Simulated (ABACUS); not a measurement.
In2Au:

```
Au In
1.0
     0.00000    3.25100    3.25100
     3.25100    0.00000    3.25100
     3.25100    3.25100    0.00000
Au In
1 2
Direct
  0.00000 0.00000 0.00000
  0.75000 0.75000 0.75000
  0.25000 0.25000 0.25000
```

```yaml
Program: ABACUS 3.10.1
Task: single point
Functional: PBE
Potentials_or_basis: PseudoDojo NC SR 0.4.1 PBE standard
Cutoff: 1034 eV
Density_cutoff: 4136 eV
Basis: plane waves
k_mesh: 7 × 7 × 7
Occupations: fermi-dirac, width 0.05 eV
Spin: no spin polarisation
```

On this cell: pressure 6.1 GPa; largest force zero by symmetry; band gap on the k mesh none (metal or under the smearing width).

The same run follows on a disturbed copy (atoms moved at random, drawn with an rms of 0.05 Å):

```
CELL_PARAMETERS angstrom
0.00000 3.25100 3.25100
3.25100 0.00000 3.25100
3.25100 3.25100 0.00000
ATOMIC_POSITIONS crystal
Au 0.00389 0.00091 0.00523
In 0.74586 0.76692 0.74281
In 0.24729 0.24960 0.23844
```

What changes?

The energy (extrapolated to zero smearing) moves by +11.0 meV/atom; pressure 6.4 GPa; largest force 0.555 eV/Å; band gap on the k mesh none (metal or under the smearing width).

Forces in eV/Å, atoms in the order of the input:
```
Au  -0.215 -0.506 -0.072
In  -0.128  0.201 -0.161
In   0.342  0.305  0.233
```

Stress tensor (GPa, compression positive):
```
6.49 0.85 0.17
0.85 6.24 1.01
0.17 1.01 6.47
```

Timing: of two timed runs behind this (PBE single point; inputs of 3 atoms), the shorter took 14 s of wall time and the longer 2 min, on 4 MPI ranks of Intel Xeon Platinum 8488C (Sapphire Rapids). Launch command: `OMP_NUM_THREADS=1 mpirun -np 4 abacus > log`. The hosts were shared with other jobs.
